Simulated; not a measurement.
How far is PAW off for CuCl?

```
Cu Cl
1.0
     3.79270    0.00000    0.00000
    -1.89635    3.28457    0.00000
     0.00000    0.00000    6.42000
Cu Cl
2 2
Direct
  0.33333 0.66667 0.00000
  0.66667 0.33333 0.50000
  0.33333 0.66667 0.38500
  0.66667 0.33333 0.88500
```

Atom numbers follow the list: Cu1, Cu2, Cl3, Cl4.

The cell comes from COD entry 9008865, which wasn't checked; take it as a given geometry. The listed cell was then made from it by scaling, straining or moving an atom.

Levels of theory: DFT, PBEsol, PAW with the program's default frozen-core files, scalar-relativistic; DFT, PBEsol, all-electron PAW with datasets made for the crystal, scalar-relativistic; DFT, PBEsol, all-electron LAPW, scalar-relativistic.

For PAW: a Γ-centred 12×12×7 k mesh, Fermi–Dirac smearing of 0.03 eV, cutoff 420 eV, no spin polarisation; the PAW files were made with PBE, and the program remakes their frozen cores for this functional. The crystal-made all-electron datasets (AE datasets) take a cutoff of 300 eV at this cell. LAPW targets a basis error of 1 meV/atom. The runs share mesh, smearing and spin set-up. Plane-wave (PAW) pressures include the program's estimate of the Pulay term.

Stress and pressure are positive in compression.

The change that made this cell: equal xx and yy strain of -3 %.

```
                             quantity     PAW  AE datasets    LAPW
                       pressure (GPa)   -3.49        -3.47   -3.47
                      stress xx (GPa)   -2.66        -2.65   -2.65
                      stress zz (GPa)   -5.14        -5.11   -5.11
               force on Cu1, z (eV/Å)   0.104        0.103   0.103
               force on Cl3, z (eV/Å)  -0.104       -0.103  -0.103
                        band gap (eV)   0.431        0.434   0.434
field gradient Vzz at Cu1 (10²¹ V/m²)    1.69         1.69       –
field gradient Vzz at Cl3 (10²¹ V/m²)   -0.74        -0.73       –
```

PAW's pressure differs from the LAPW value by -0.02 GPa. Datasets made for the crystal and LAPW share parts of one code, so their agreement isn't an independent check.

Time and hardware: 3 timed runs behind this (inputs of 4 atoms) took 13 to 96 s of wall time each, on one thread of Intel Xeon Platinum 8488C (Sapphire Rapids). Launch command: `dft run input.yaml --threads 1 --pin off --max-ram 6144MiB --backend cpu --events-out ev --progress --plain --runs-dir out`. The hosts were shared, so the times are rough. The program was a development build.
